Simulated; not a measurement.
# CrBr2: the effect of Hubbard term

Crystal: CrBr2.

```xyz
3
Lattice="3.7447 -1.8311 0.0000 3.7447 1.8311 0.0000 -0.7268 0.0000 6.4659" Properties=species:S:1:pos:R:3 pbc="T T T"
Br    2.0956    0.0000    4.9579
Br    4.6669    0.0000    1.5080
Cr    0.0000    0.0000    0.0000
```

The cell is a database's computed one.

Alike in all runs:

```yaml
Program: an electronic-structure code
Task: projected density of states
Functional: r2SCAN
Potentials_or_basis: built-in PAW
Cutoff: "500 eV (not typed: the program's choice for these potentials)"
k_mesh: 8 × 8 × 4
Occupations: fermi-dirac, width 0.05 eV
Spin: collinear spin, ferromagnetic start
Starting_moments: "[0.0, 0.0, 3.0] μB"
Hubbard_projectors: ortho-atomic (the default)
Double_counting: fll (the default)
```

Problem. One run gave: gap on the mesh 2.69 eV; pressure 1.3 GPa; largest force 0.32 eV/Å. Which Hubbard term did it use?
A. Cr d U = 4 eV
B. Cr d U = 5 eV
C. Cr d U = 3 eV
D. Cr d U = 2 eV
E. Cr d U = 6 eV

Solution. B.

```tsv
Hubbard term	gap on the mesh (eV)	pressure (GPa)	largest force (eV/Å)
none	1.07	-0.7	0.10
Cr d U = 1 eV	1.50	-0.3	0.05
Cr d U = 2 eV	1.86	0.1	0.09
Cr d U = 3 eV	2.17	0.5	0.16
Cr d U = 4 eV	2.44	0.9	0.24
Cr d U = 5 eV	2.69	1.3	0.32
Cr d U = 6 eV	2.92	1.7	0.39
Cr d U = 8 eV	3.41	2.5	0.55
```

Caveats: the magnetic or orbital state may not be the lowest; the PAW data sets come from PBE, with cores solved anew for the run's functional, which leaves a small shift of forces and pressure; the density of states is complete only up to the lowest level of the last band computed.

A k mesh can miss the band edges.

Runs at the PBE level aren't shown here.

Cost: 8 timed runs behind this (inputs of 3 atoms) took 1.7 to 5.5 min of wall time each (median 2.2 min), on 2 threads of Arm Neoverse N1. Launch command: `dft run input.yaml --threads 2 --pin off --max-ram 5632MiB --backend cpu --events-out ev --progress --plain --runs-dir out`. The hosts were shared with other jobs. The program was a development build.
